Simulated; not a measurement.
The cell is BaSrO2 (R-3m) from a database of computed structures; cell and atoms were relaxed with r2SCAN. It is trigonal, R-3m (No. 166); conventional cell a = 3.776 Å, c = 18.621 Å, 19.16 Å³ an atom. Ba is surrounded by 6 O at 2.73 Å; Sr is surrounded by 6 O at 2.62 Å; O is surrounded by 3 Sr at 2.62 Å and 3 Ba at 2.73 Å.

```yaml
crystal:
  lattice:
    - [1.88793, 1.09000, 6.20689]
    - [-1.88793, 1.09000, 6.20689]
    - [0.00000, -2.17999, 6.20689]
  atoms:
    - { symbol: Ba, position: [0.00000, 0.00000, 0.00000] }
    - { symbol: Sr, position: [0.50000, 0.50000, 0.50000] }
    - { symbol: O, position: [0.75517, 0.75517, 0.75517] }
    - { symbol: O, position: [0.24483, 0.24483, 0.24483] }
```

The questions ask for values computed with a PAW code on this geometry. Spin-unpolarised throughout; all numbers are computed.

Given (8×8×8 mesh): The r2SCAN gap is direct at F: 3.03 eV.

Question: What does LDA give for the gap (8×8×8 mesh)?

Answer: The LDA gap is direct at F: 2.51 eV. The gap differs by -0.52 eV from r2SCAN's.

Question: What does PBE give for the gap (8×8×8 mesh)?

Answer: With PBE the gap is 2.65 eV and direct, at F. The gap differs by -0.38 eV from r2SCAN's.

Question: Estimate the gap with DDH-PBE0 on 6×6×6.

Answer: DDH-PBE0 gives a direct gap of 4.71 eV at F. The share of exact exchange is 0.248. The gap differs by +1.68 eV from r2SCAN's.

The runs are scalar-relativistic, without spin-orbit coupling.

The PAW potentials are those of the set soft_1; totals can't be set beside those of other sets.

Timing: 7 timed runs behind this (inputs of 4 atoms) took 9.1 s to 8.5 min of wall time each (median 32 s), on 2 threads of Arm Neoverse N1. Of these: LDA single point, 9.1 s; PBE band structure, 13 s; r2SCAN single point, 18 s; PBE relaxation, 32 s; r2SCAN relaxation, 60 s. The times give a sense of scale, and aren't a controlled comparison. The hosts were shared, so the times are rough. The program was a development build.
